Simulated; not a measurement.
All cells below were computed with r2SCAN (plane-wave PAW, no spin polarisation, atoms fixed as given).

Problem. Which of them gave these results: no gap, pressure 3.7 GPa, largest force 1.49 eV/Å, largest positive Bader charge +2.16 e?
A.
LaO2 (500 eV, 5×6×6 mesh on the cell that ran, as a rule the primitive one, fermi-dirac 0.1 eV)
```
CELL_PARAMETERS angstrom
-0.01324 2.98062 2.89436
2.91855 0.04580 2.83533
2.87014 2.87317 0.09421
ATOMIC_POSITIONS crystal
La 0.01367 0.02893 0.02716
O 0.31026 0.16084 0.30150
O 0.78871 0.84065 0.75759
```
B.
Be (500 eV, 16×16×9 mesh on the cell that ran, as a rule the primitive one, fermi-dirac 0.1 eV)
```
Be
1.0
     2.31964    0.00000    0.00000
    -1.15982    2.00887    0.00000
     0.00000    0.00000    3.63465
Be
2
Direct
  0.33333 0.66667 0.25000
  0.66667 0.33333 0.75000
```
C.
Ge2W (500 eV, 11×11×11 mesh on the cell that ran, as a rule the primitive one, fermi-dirac 0.0123 eV)
```cif
data_structure
_symmetry_space_group_name_H-M 'I4/mmm'
_symmetry_Int_Tables_number 139
_cell_length_a 3.2758
_cell_length_b 3.2758
_cell_length_c 8.8013
_cell_angle_alpha 90.000
_cell_angle_beta 90.000
_cell_angle_gamma 90.000
_cell_volume 94.45
loop_
_atom_site_label
_atom_site_type_symbol
_atom_site_symmetry_multiplicity
_atom_site_Wyckoff_symbol
_atom_site_fract_x
_atom_site_fract_y
_atom_site_fract_z
_atom_site_occupancy
W1 W 2 a 0.00000 0.00000 0.00000 1
Ge1 Ge 4 e 0.00000 0.00000 0.33300 1
```

Solution. A. The others gave Ge2W: no gap, -7.9 GPa; Be: no gap, -7.6 GPa.

Origins: LaO2, a known structure type with other elements, at an estimated volume; Ge2W, a database entry at a rescaled volume; Be, a database entry at a rescaled volume. Caveats for one or more cells: many states at the Fermi level without spin polarisation, so a magnetic state may lie lower; the k mesh is coarse if the cell is a metal.

Time and hardware: 3 timed runs behind this (inputs of 2 to 3 atoms) needed 25 to 72 s of wall time each, on one thread (processor not recorded). The program was a development build.
